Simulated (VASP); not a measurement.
## ZrSe3: relaxation of cell and atoms with rev-vdW-DF2

The system is ZrSe3.

```
Zr Se
1.0
     5.42364    0.00000    0.00322
     0.00000    3.75137    0.00000
    -1.22669    0.00000    9.38462
Zr Se
2 6
Direct
  0.28540 0.25000 0.65814
  0.71460 0.75000 0.34186
  0.76303 0.25000 0.55544
  0.23697 0.75000 0.44456
  0.45125 0.25000 0.17241
  0.54875 0.75000 0.82759
  0.89151 0.25000 0.16577
  0.10849 0.75000 0.83423
```

```
Program                : VASP 6.6.1
Task                   : relaxation of cell and atoms
Functional             : rev-vdW-DF2
Potentials or basis    : VASP PAW PBE potentials, release 64 (Zr_sv, Se)
Cutoff                 : 600 eV
k mesh                 : 6 × 8 × 4
Occupations            : gaussian, width 0.03 eV
Spin                   : no spin polarisation
Further INCAR settings : ALGO = Normal; EDIFF = 1e-07; IBRION = 2; EDIFFG = -0.005; NSW = 90; ISIF = 3
```

- Relaxed volume: 23.87 Å³/atom
- Relaxed cell: a = 5.426 Å, b = 3.752 Å, c = 9.461 Å, α = 90.00°, β = 97.41°, γ = 90.00°
- Space group after relaxing (to 0.05 Å): P2_1/m (No. 11)
- Energy gained by relaxing: 0.0 meV/atom
- Ionic steps: 4
- Pressure after relaxing: 0.0 GPa
- Largest force after relaxing: 0.005 eV/Å
- Band gap on the k mesh: 0.08 eV, indirect (least direct gap 0.46 eV)

Forces in eV/Å, atoms in the order of the input:
```
Zr  -0.001  0.000 -0.004
Zr   0.001  0.000  0.004
Se   0.000  0.000  0.001
Se   0.000  0.000 -0.001
Se  -0.001  0.000  0.003
Se   0.001  0.000 -0.003
Se  -0.001  0.000 -0.005
Se   0.001  0.000  0.005
```

Final structure:
```
Zr Se
1.0
     5.42567    0.00000    0.00353
     0.00000    3.75200    0.00000
    -1.22661    0.00000    9.38089
Zr Se
2 6
Direct
  0.28535 0.25000 0.65815
  0.71465 0.75000 0.34185
  0.76301 0.25000 0.55551
  0.23699 0.75000 0.44449
  0.45133 0.25000 0.17254
  0.54867 0.75000 0.82746
  0.89137 0.25000 0.16573
  0.10863 0.75000 0.83427
```

Levels at points of the mesh, in eV from the valence-band top:
| k point | band 28 | band 29 | band 30 | band 31 | band 32 | band 33 |
| --- | --- | --- | --- | --- | --- | --- |
| (0.00, 0.00, 0.00) | -0.65 | -0.22 | 0.00 | 0.66 | 1.00 | 2.57 |
| (0.50, 0.00, 0.00) | -0.69 | -0.43 | -0.34 | 0.12 | 0.45 | 1.11 |
| (0.00, 0.50, 0.00) | -1.67 | -1.25 | -1.25 | 2.30 | 2.30 | 2.77 |
| (0.50, 0.50, 0.00) | -1.88 | -1.41 | -1.41 | 0.31 | 0.31 | 2.36 |
| (0.00, 0.00, 0.50) | -0.66 | -0.25 | -0.10 | 0.48 | 1.18 | 2.59 |
| (0.50, 0.00, 0.50) | -0.98 | -0.50 | -0.48 | 0.14 | 0.33 | 1.12 |
| (0.00, 0.50, 0.50) | -1.91 | -1.24 | -1.24 | 2.33 | 2.33 | 2.77 |
| (0.50, 0.50, 0.50) | -1.69 | -1.49 | -1.49 | 0.32 | 0.32 | 2.45 |

Run time: 12 min on 4 MPI ranks on Intel(R) Xeon(R) Platinum 8488C (Sapphire Rapids), on a shared host, peak memory 1.2 GiB a rank.

Caveat: the PAW data sets were made with another functional, which shifts forces and pressure a little. A k mesh can miss the band edges.
